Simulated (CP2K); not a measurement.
SiO2:

```xyz
9
Lattice="4.9150 0.0000 0.0000 -2.4575 4.2565 0.0000 0.0000 0.0000 5.4313" Properties=species:S:1:pos:R:3 pbc="T T T"
Si    2.3047    0.0000    1.8104
Si   -1.1523    1.9959    3.6209
Si    1.3051    2.2606    0.0000
O     2.7648    2.4969    4.7892
O     3.2374    0.6137    2.9788
O     1.3702    1.1459    1.1683
O    -1.0873    3.1105    2.4525
O     0.7800    3.6428    0.6421
O     0.3073    1.7596    4.2630
```

The cell comes from a database or a generator and needn't be the stable form of this composition.

Base run:

* Program: CP2K 2026.2
* Functional: PBE
* Potentials or basis: POTENTIAL_UZH Si GTH-PBE-q4, O GTH-PBE-q6; TZVP-MOLOPT-PBE-GTH basis
* Density cutoff: 9524 eV
* k mesh: 5 × 5 × 4
* Occupations: fermi-dirac, width 0.05 eV
* Spin: no spin polarisation

Its results: band gap on the k mesh 5.91 eV, indirect (least direct gap 6.22 eV); pressure 5.0 GPa; largest force 0.291 eV/Å.

Question: The run is repeated on the same cell with these changes: potentials or basis from POTENTIAL_UZH Si GTH-PBE-q4, O GTH-PBE-q6; TZVP-MOLOPT-PBE-GTH basis to POTENTIAL_UZH Si GTH-PBE-q4, O GTH-PBE-q6; ccGRB-D basis; basis sets from Si TZVP-MOLOPT-PBE-GTH-q4, O TZVP-MOLOPT-PBE-GTH-q6 to Si ccGRB-D-q4, O ccGRB-D-q6. What comes out?

Answer: Band gap on the k mesh 6.58 eV, indirect (least direct gap 6.89 eV); pressure 14.0 GPa; largest force 0.887 eV/Å.

Caveats: the basis of atomic orbitals isn't converged, which shifts pressures, moduli and gaps.

Timing: of two timed runs behind this (PBE band structure; inputs of 9 atoms), the shorter needed 30 s of wall time and the longer 61 s, on one thread of Arm Neoverse V2. Launch command: `OMP_NUM_THREADS=1 cp2k.psmp -i sio2_bands.inp -o sio2_bands.out`. The hosts were shared with other jobs.
